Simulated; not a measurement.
NiS:

```xyz
4
Lattice="3.4250 0.0000 0.0000 -1.7125 2.9661 0.0000 0.0000 0.0000 5.3400" Properties=species:S:1:pos:R:3 pbc="T T T"
Ni    0.0000    0.0000    2.6700
Ni    0.0000    0.0000    0.0000
S     1.7125    0.9887    4.0050
S     0.0000    1.9774    1.3350
```

```yaml
Program: an electronic-structure code
Task: relaxation of cell and atoms
Functional: PBE
Dispersion: D3(BJ)
Potentials_or_basis: built-in PAW
Cutoff: "420 eV (not typed: the program's choice for these potentials)"
k_mesh: 9 × 9 × 5
Occupations: fermi-dirac, width 0.05 eV
Spin: collinear spin, ferromagnetic start
Starting_moments: "[1.0, 1.0, 0.0, 0.0] μB"
```

At the start: volume 13.56 Å³/atom.

Question: Where does the relaxation end?

Answer: It ends after 6 steps and the volume is 12.95 Å³/atom (-4.5 %); space group P6_3/mmc (No. 194, to 0.05 Å); moment 0.00 μB per cell.

The path:
```tsv
step	energy change (eV)	largest force (eV/Å)	volume (Å³)
1	0.0000	0.0000	54.25
2	-0.0452	0.0000	52.96
3	-0.0593	0.0000	51.70
4	-0.0594	0.0000	51.77
5	-0.0594	0.0000	51.80
6	-0.0586	0.0000	51.80
```

Final structure:
```
Ni S
1.0
     3.40782    0.00000    0.00000
    -1.70391    2.95125    0.00000
     0.00000    0.00000    5.15023
Ni S
2 2
Direct
  0.00000 0.00000 0.50000
  0.00000 0.00000 0.00000
  0.66667 0.33333 0.75000
  0.33333 0.66667 0.25000
```

Caveat: the plane-wave basis is chosen anew once the cell has moved, so the energies of steps on either side of that aren't comparable; pairwise dispersion overbinds metals, which lowers pressure and volume; the starting moments weren't kept.

Cost: the PBE+D3(BJ) cell relaxation behind this (4 atoms in its input) took 27 s on 2 threads of Arm Neoverse V1, with a peak memory of 0.4 GiB. Command: `dft run input.yaml --threads 2 --pin off --max-ram 5632MiB --backend cpu --events-out ev --progress --plain --runs-dir out`. The host was shared with other jobs. The program was a development build.
